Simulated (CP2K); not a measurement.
SiC (Moissanite 3C) under changes of volume

One of the cells (10.346 Å³/atom); the others are scaled copies at fixed shape and fractional positions:

```
Si C
1.0
     3.08157    0.00000    0.00000
     1.54079    2.66872    0.00000
     1.54079    0.88957    2.51609
Si C
1 1
Direct
  0.00000 0.00000 0.00000
  0.75000 0.75000 0.75000
```

| Quantity | Value |
| --- | --- |
| Program | CP2K 2026.2 |
| Functional | r2SCAN |
| Potentials or basis | POTENTIAL_UZH Si GTH-SCAN-q4, C GTH-SCAN-q4; TZVP-MOLOPT-SCAN-GTH basis |
| Density cutoff | 9184 eV |
| k mesh | 10 × 10 × 10 |
| Occupations | fermi-dirac, width 0.05 eV |
| Spin | no spin polarisation |

```tsv
volume (Å³/atom)	energy over the lowest point (meV/atom)	pressure (GPa)	gap on the mesh (eV)
9.725	24.45	14.3	1.72
9.932	9.60	8.7	1.73
10.139	1.64	3.7	1.75
10.346	0.00	-0.9	1.76
10.553	3.95	-5.1	1.77
10.760	?	?	?
10.967	26.77	-12.3	1.79
```

**Question.** What does the run at 10.760 Å³/atom give?

**Answer.** Energy over the lowest point 13.03 meV/atom; pressure -8.9 GPa; gap on the mesh 1.78 eV.

Worked out: A Birch-Murnaghan fit of order 3 (a polynomial in V^(-2/3)) to the other rows has its minimum at 10.30 Å³/atom with B0 = V·E''(V) = 222 GPa and B' = 4.0. It gives 13.05 meV/atom at 10.760 Å³/atom, against the run's 13.03, and -dE/dV = -8.9 GPa, against -8.9. A straight line through the other rows of the gap, of slope 0.593 eV per unit of ln V, gives 1.78 eV, against the run's 1.78.

Energies are extrapolated to zero smearing.

Caveats: the basis of atomic orbitals isn't converged, which shifts pressures, moduli and gaps.

A mesh can miss the band edges.

Cost: 7 timed runs behind this (r2SCAN single point; inputs of 2 atoms) needed 2.5 to 3.2 min of wall time each (median 2.6 min), on one thread of Intel Xeon Platinum 8259CL (Skylake/Cascade Lake). Launch command: `OMP_NUM_THREADS=1 cp2k.psmp -i sic_eos.inp -o sic_eos.out`. The hosts were shared, so the times are rough.
